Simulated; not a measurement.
Input and command of a calculation (plane waves; scalar-relativistic PAW potentials unless the input names others):

```yaml
crystal:
  lattice:
    - [3.5441442378, 0.0, 0.0]
    - [-1.7720721189, 3.0693189446, 0.0]
    - [0.0, 0.0, 5.7227453969]
  atoms:
    - { symbol: Zr, position: [0.0, 0.0, 0.0] }
    - { symbol: S, position: [0.3333333333, 0.6666666667, 0.2552453888] }
    - { symbol: S, position: [0.6666666667, 0.3333333333, 0.7447546112] }
basis:
  ecutwfc: 420
kpoints:
  mp_grid: { grid: [12, 12, 6] }
hamiltonian:
  xc: pbe
  dispersion: d3bj
scf:
  max_iter: 50
output:
  forces: true
  eigenvalues: true
  stress: true
```

```bash
dft run input.yaml --threads 1 --pin off --max-ram 2560MiB --backend cpu --events-out ev --progress --plain --runs-dir out
```

Q: Will this input run?

A: The program refuses it, because of no occupation method (scf.occupations: {"method": "gaussian", "width": 0.05} → not typed). With the sound run's settings it is accepted.

Abridged log:
```
Error: YAML parse error: `scf.occupations.method` is required: fixed only where the cell keeps a band gap throughout the run, explicit beside scf.occupations.values (under evaluate: without them), else a smearing such as fermi_dirac (scf.occupations.width is optional; its entry in the input reference gives the default)
```